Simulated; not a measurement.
## Settings compared: Sn₂Pt

The command:

```bash
dft run input.yaml --threads 1 --pin off --max-ram 2560MiB --backend cpu --events-out ev --progress --plain --runs-dir out
```

The input file (plane waves):

```yaml
crystal:
  lattice:
    - [0.0, 3.19462213, 3.19462213]
    - [3.19462213, 0.0, 3.19462213]
    - [3.19462213, 3.19462213, 0.0]
  atoms:
    - { symbol: Sn, position: [0.25, 0.25, 0.25] }
    - { symbol: Sn, position: [0.75, 0.75, 0.75] }
    - { symbol: Pt, position: [0.0, 0.0, 0.0] }
  symmetry: { tolerance: 0.0003 }
kpoints:
  mp_grid: { grid: [5, 5, 5], shift: [0, 0, 0] }
magnetization:
  spin_polarized: false
scf:
  occupations: { method: cold, width: 0.1428 }
hamiltonian:
  pseudopotentials: { kind: paw }
  xc: pbe
basis:
  ecutwfc: 420
output:
  forces: true
  stress: true
  eigenvalues: true
```

Origin of the cell: a database entry, scaled a little.

Output of this run (shortened):

```
SCF iter   1: F=—  HF=-24572.614417 eV  Δρ=2.32e-3  dr2=5.86e-3
SCF iter   2: F=—  HF=-24572.613664 eV  S|Δr|=    0.00e0  Δρ=9.27e-4  dr2=9.32e-4
SCF iter   3: F=—  HF=-24572.613495 eV  S|Δr|=    0.00e0  Δρ=8.10e-5  dr2=3.60e-6
SCF iter   4: F=—  HF=-24572.613492 eV  S|Δr|=    0.00e0  Δρ=6.21e-5  dr2=1.73e-6
SCF iter   5: F=-24572.613492 eV  HF=-24572.613491 eV  S|Δr|=    0.00e0  Δρ=7.95e-6  dr2=5.44e-8
SCF 1 converged in 5 iterations: F = -24572.613492 eV  dr2 = 5.44e-8
SCF converged after 5 iterations
Stability not checked: this state was not tested for a lower state beside it, because cold or Methfessel-Paxton smearing, or corrected tetrahedra, fill the levels in a way that the test cannot read (fill_not_monotonic; […]
Free energy (F): -24572.613492 eV
Harris-Foulkes:  -24572.613491 eV  (|F-HF|=2.65e-8)
Internal energy: -24572.601026 eV  (E = F + TS)
E sigma→0 (E₀):  -24572.609336 eV
Entropy (-TS):   -0.012466 eV (-4.155 meV/atom)
Fermi energy:    15.064479 eV
--- Per-component energies (eV) ---
  E_band       = -351.858751
  E_kinetic    = 1017.105550
  E_local      = -3747.019826  (includes V_loc(G=0)·N_el)
  E_nonlocal   = 135.199278
  E_hartree    = 1873.563242
  E_xc         = -1028.793808
  E_vxc        = -497.912584  (∫ρ·V_xc dr)
  E_paw        = -17731.150103  (= ΣΔE_a)
  E_vpaw       = -1006.367789  (= ΣTr[D̂ρ^β])
  E_aug_tail   = 0.000196  (compensation charges beyond the density's cutoff)
  E_ewald      = -5091.505555
  E_smearing   = -0.012466  (= −TS)
  Σ components = -24572.613492   (vs F -24572.613492, Δ=0.00e0)
--- Forces (eV/Å), atoms counted from 1 ---
  atom   1  Sn    -0.000000     0.000000    -0.000000
  atom   2  Sn    -0.000000     0.000000     0.000000
  atom   3  Pt    -0.000000     0.000000     0.000000
  max |Σ_I F_I| component: 3.70e-17 eV/Å
--- Stress (GPa, compression-positive) ---
        8.199387      -0.000000      -0.000000
        0.000000       8.199387       0.000000
        0.000000       0.000000       8.199387
  P = ⅓ Tr σ = 8.1994 GPa (81.994 kbar)
```

The same input was run again with these changes:

1. `scf.initial_density.chi_scale` default → 0.3
2. `basis.ecutwfc` 420 → "200 eV"; `scf.n_extra_bands` default → 1
3. `scf.mixing.preconditioner` default → resta
4. `scf.occupations` { method: cold, width: 0.1428 } → { method: fixed }; `scf.max_iter` default → 50

| run | end | SCF iterations | P (GPa) | max force component (eV/Å) | gap on mesh (eV) | moment (μB) | ΔE(σ→0) (meV/atom) |
| --- | --- | --- | --- | --- | --- | --- | --- |
| base | converged | 5 | 8.20 | 0.000 | none | – | 0 |
| 1 | converged | 7 | 8.20 | 0.000 | none | – | 0.00 |
| 2 | converged | 8 | 3.34 | 0.000 | – | – | 6884.46 |
| 3 | converged | 7 | 8.20 | 0.000 | none | – | 0.00 |
| 4 | converged | 6 | 7.05 | 0.000 | none | – | 118.01 |

Energies are compared only where functional, datasets, charge and starting cell are the same.

Not properties of the system: run 2 (too coarse or loose: `basis.ecutwfc` = "200 eV", `scf.n_extra_bands` = 1), run 4 (fixed occupations whatever the gap).

Caveats of the base run: no moments, though an odd count or open d shells may carry them; no spin-orbit coupling, though heavy elements are present; the k mesh is coarse if the cell is a metal.

Run 2: the cutoff lies below the datasets' advice.

The base run ran for 0.67 s on 1 thread of AMD EPYC 9R45 96-Core Processor (Zen 5) (shared host), peak memory 0.35 GiB, from the program's own first density.
